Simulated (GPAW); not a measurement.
CrB2:

```
Cr B
1.0
     2.97000    0.00000    0.00000
    -1.48500    2.57210    0.00000
     0.00000    0.00000    3.07000
Cr B
1 2
Direct
  0.00000 0.00000 0.00000
  0.66667 0.33333 0.50000
  0.33333 0.66667 0.50000
```

- Program: GPAW 26.7.0
- Task: relaxation of cell and atoms
- Functional: PBEsol
- Dispersion: D3
- Potentials or basis: PAW data sets generated in the run's folder for this functional
- Cutoff: 800 eV
- Basis: pw
- k mesh: 7 × 7 × 6
- Occupations: fermi-dirac, width 0.05 eV
- Spin: collinear spin, ferromagnetic start
- Starting moments: [3.0, 0.0, 0.0] μB

At the start: pressure -14.7 GPa; volume 7.82 Å³/atom.

Task: How do energy, volume and symmetry change on relaxing?

Result: Over 8 steps the energy falls by 23.4 meV/atom and the volume is 7.34 Å³/atom (-6.1 %); space group P6/mmm (No. 191, to 0.05 Å); moment 0.87 μB per cell.

Step by step:
```
step  energy change (eV)  largest force (eV/Å)  pressure (GPa)  volume (Å³)
   1              0.0000                0.0000          -14.67        23.45
   2             -0.0200                0.0000          -12.41        23.21
   3             -0.0675                0.0000            1.50        21.98
   4             -0.0684                0.0000            0.40        22.05
   5             -0.0696                0.0000           -0.59        22.11
   6             -0.0705                0.0000           -1.11        22.12
   7             -0.0706                0.0000           -0.64        22.07
   8             -0.0703                0.0000           -0.13        22.03
```

Final structure:
```cif
data_structure
_symmetry_space_group_name_H-M 'P 1'
_symmetry_Int_Tables_number 1
_cell_length_a 2.9377
_cell_length_b 2.9377
_cell_length_c 2.9470
_cell_angle_alpha 90.000
_cell_angle_beta 90.000
_cell_angle_gamma 120.000
_cell_volume 22.03
loop_
_atom_site_label
_atom_site_type_symbol
_atom_site_fract_x
_atom_site_fract_y
_atom_site_fract_z
_atom_site_occupancy
Cr1 Cr 0.00000 0.00000 0.00000 1
B1 B 0.66667 0.33333 0.50000 1
B2 B 0.33333 0.66667 0.50000 1
```

Caveat: each step starts from the last one's moments, so a moment once lost doesn't come back; the real-space grid changes only in steps as the cell moves; a cell with one magnetic atom can't hold antiferromagnetic order, which such compounds often take; pairwise dispersion overbinds metals, which lowers pressure and volume.

Cost: the PBEsol+D3 cell relaxation behind this (3 atoms in its input) took 2.4 min on one thread of Arm Neoverse V2. The host was shared with other jobs, which can slow a run.
